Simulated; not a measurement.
# BaF2 with an F vacancy: gradients before and after relaxing the atoms

Start: a supercell of BaF2 (fluorite type, Fm-3m) built from a Materials Project structure (computed, not necessarily an observed phase), with all atoms left at the host's positions.

```xyz
23
Lattice="0.0000 6.2257 6.2257 6.2257 0.0000 6.2257 6.2257 6.2257 0.0000" Properties=species:S:1:pos:R:3 pbc="T T T"
Ba    0.0000    0.0000    0.0000
Ba    3.1129    3.1129    0.0000
Ba    3.1129    0.0000    3.1129
Ba    6.2257    3.1129    3.1129
Ba    0.0000    3.1129    3.1129
Ba    3.1129    6.2257    3.1129
Ba    3.1129    3.1129    6.2257
Ba    6.2257    6.2257    6.2257
F     4.6693    4.6693    1.5564
F     4.6693    1.5564    4.6693
F     7.7822    4.6693    4.6693
F     1.5564    4.6693    4.6693
F     4.6693    7.7822    4.6693
F     4.6693    4.6693    7.7822
F     7.7822    7.7822    7.7822
F     4.6693    4.6693    4.6693
F     7.7822    7.7822    4.6693
F     7.7822    4.6693    7.7822
F    10.8950    7.7822    7.7822
F     4.6693    7.7822    7.7822
F     7.7822   10.8950    7.7822
F     7.7822    7.7822   10.8950
F    10.8950   10.8950   10.8950
```

Atoms are numbered from 1 in the order listed; like atoms form one site, named after its first atom.

Computed with an electronic-structure code: DFT, PBE, plane waves and PAW, scalar-relativistic, 420 eV cutoff, Γ-centred 3×3×3 k-points, Fermi–Dirac smearing 0.01 eV, cell charge +1.

The largest force at the start is 1.0 eV/Å. Relaxing the ions at fixed cell moves them by 0.172 Å at most (atom 22, F) and 0.097 Å rms. End positions:

```
CELL_PARAMETERS angstrom
0.00000 6.22573 6.22573
6.22573 0.00000 6.22573
6.22573 6.22573 0.00000
ATOMIC_POSITIONS crystal
Ba 0.99549 0.99549 0.99549
Ba 0.99549 0.99549 0.51354
Ba 0.99549 0.51354 0.99549
Ba 0.00301 0.49900 0.49900
Ba 0.51354 0.99549 0.99549
Ba 0.49900 0.00301 0.49900
Ba 0.49900 0.49900 0.00301
Ba 0.49900 0.49900 0.49900
F 0.12416 0.12416 0.62584
F 0.12416 0.62584 0.12416
F 0.12416 0.62584 0.62584
F 0.62584 0.12416 0.12416
F 0.62584 0.12416 0.62584
F 0.62584 0.62584 0.12416
F 0.62500 0.62500 0.62500
F 0.37500 0.37500 0.37500
F 0.36118 0.36118 0.88882
F 0.36118 0.88882 0.36118
F 0.36118 0.88882 0.88882
F 0.88882 0.36118 0.36118
F 0.88882 0.36118 0.88882
F 0.88882 0.88882 0.36118
F 0.87500 0.87500 0.87500
```

```
site  atom  moved (Å)  first shell before    first shell after  V_zz before (10²¹ V/m²)  η before
 Ba1     1      0.097       7 F at 2.70 Å   7 F at 2.60–2.66 Å                    17.96      0.00
 Ba4     4      0.022       8 F at 2.70 Å   8 F at 2.67–2.80 Å                    -1.21      0.00
  F9     9      0.010      4 Ba at 2.70 Å  4 Ba at 2.66–2.69 Å                    -0.42      0.91
 F17    17      0.172      4 Ba at 2.70 Å  4 Ba at 2.64–2.80 Å                     1.12      0.11
```

Task: What are V_zz and η after the relaxation?

Result: 

```tsv
site	atom	V_zz after	η after	change of V_zz
Ba1	1	12.60	0.00	-5.36
Ba4	4	-1.17	0.00	+0.04
F9	9	-0.48	0.08	–
F17	17	1.03	0.29	-0.09
```

The largest change of V_zz along a kept axis is on Ba1, from 17.96 to 12.60. In per cent, |V_zz| changes by -30 to -3 on Ba, -8 on F (all sites that start above 0.5). On F17 V_xx and V_yy change places (or their axes turn by over 50°), so the two values of η hide a larger change. On F9 the largest principal value lies along another axis in the second run, so the two V_zz can't be compared directly. Sites without a gradient aren't listed.

The defect repeats with the cell of 23 atoms, so it feels its images: sites between two images don't show the values beside a lone defect, and zeros or small values of η there can come from the images' arrangement. A uniform background compensates the cell's charge. Without spin–orbit coupling (the program notes it for Ba) the gradients can shift by some per cent, and by up to a factor of two, as the program warns.
Before: The neighbours have not yet relaxed around the defect (largest force 1.0 eV/Å), so a real crystal will differ.

Time and hardware: of two timed runs behind this (inputs of 23 atoms), the shorter took 24 s of wall time and the longer 70 s, on one thread of Intel Xeon Platinum 8488C (Sapphire Rapids). Launch command: `dft run input.yaml --threads 1 --pin off --max-ram 2560MiB --backend cpu --events-out ev --progress --plain --runs-dir out`. The machines were shared, so the times are rough. The program was a development build.
